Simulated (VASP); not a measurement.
Here is a VASP 6.6.1 calculation.

POSCAR

```
PbI2
1.0
    4.5570000000      0.0000000000      0.0000000000
   -2.2785000000      3.9464777600      0.0000000000
    0.0000000000      0.0000000000     13.9580000000
Pb I
2 4
Direct
    0.3333333300      0.6666666700      0.0000000000
    0.6666666700      0.3333333300      0.5000000000
    0.3333333300      0.6666666700      0.3670000000
    0.6666666700      0.3333333300      0.8670000000
    0.0000000000      0.0000000000      0.6330000000
    0.0000000000      0.0000000000      0.1330000000
```

File INCAR.step1:

```
  ALGO = Fast
  EDIFF = 1E-7
  ENCUT = 520
  GGA = PS
  ISIF = 2
  ISMEAR = 0
  LASPH = T
  LCHARG = T
  LREAL = F
  LWAVE = F
  NELM = 80
  PREC = Accurate
  SIGMA = 0.02
```

Contents of KPOINTS.step1:

```
k-points
0
Gamma
  9 9 2
```

Contents of INCAR.step2:

```
  ALGO = Fast
  EDIFF = 1E-7
  ENCUT = 520
  GGA = PS
  ICHARG = 11
  ISIF = 2
  ISMEAR = 0
  LASPH = T
  LCHARG = F
  LREAL = F
  LWAVE = F
  NELM = 80
  PREC = Accurate
  SIGMA = 0.05
```

Contents of KPOINTS.step2:

```
path GMKGALHA,LM,KH
20
line-mode
reciprocal
 0.0000000000  0.0000000000  0.0000000000  G
 0.5000000000  0.0000000000  0.0000000000  M

 0.5000000000  0.0000000000  0.0000000000  M
 0.3333333333  0.3333333333  0.0000000000  K

 0.3333333333  0.3333333333  0.0000000000  K
 0.0000000000  0.0000000000  0.0000000000  G

 0.0000000000  0.0000000000  0.0000000000  G
 0.0000000000  0.0000000000  0.5000000000  A

 0.0000000000  0.0000000000  0.5000000000  A
 0.5000000000  0.0000000000  0.5000000000  L

 0.5000000000  0.0000000000  0.5000000000  L
 0.3333333333  0.3333333333  0.5000000000  H

 0.3333333333  0.3333333333  0.5000000000  H
 0.0000000000  0.0000000000  0.5000000000  A

 0.5000000000  0.0000000000  0.5000000000  L
 0.5000000000  0.0000000000  0.0000000000  M

 0.3333333333  0.3333333333  0.0000000000  K
 0.3333333333  0.3333333333  0.5000000000  H
```

Potentials or basis: VASP PAW PBE potentials, release 64 (Pb_d, I).

The run is started by

```console
$ cat potpaw_PBE.64/Pb_d/POTCAR potpaw_PBE.64/I/POTCAR > POTCAR
$ cp INCAR.step1 INCAR
$ cp KPOINTS.step1 KPOINTS
$ mpirun -np 1 vasp_std > vasp.out
$ cp INCAR.step2 INCAR
$ cp KPOINTS.step2 KPOINTS
$ mpirun -np 1 vasp_std > vasp.out
```

(1) Estimate the band gap on the k mesh.

(2) Estimate the band gap along the path.

## Answers

(1) 2.11 eV, direct.

(2) 2.11 eV, direct.

Caveat: the log is that of the step along the path at fixed density, whose energy, stress, charges and moments have no meaning; spin-orbit coupling is left out, which as a rule narrows the gap of such compounds by several tenths of an eV.

The PBEsol band structure behind this (6 atoms in its input) took 41 min of wall time on one MPI rank of Intel Xeon Platinum 8488C (Sapphire Rapids). The host was shared with other jobs, which can slow a run.
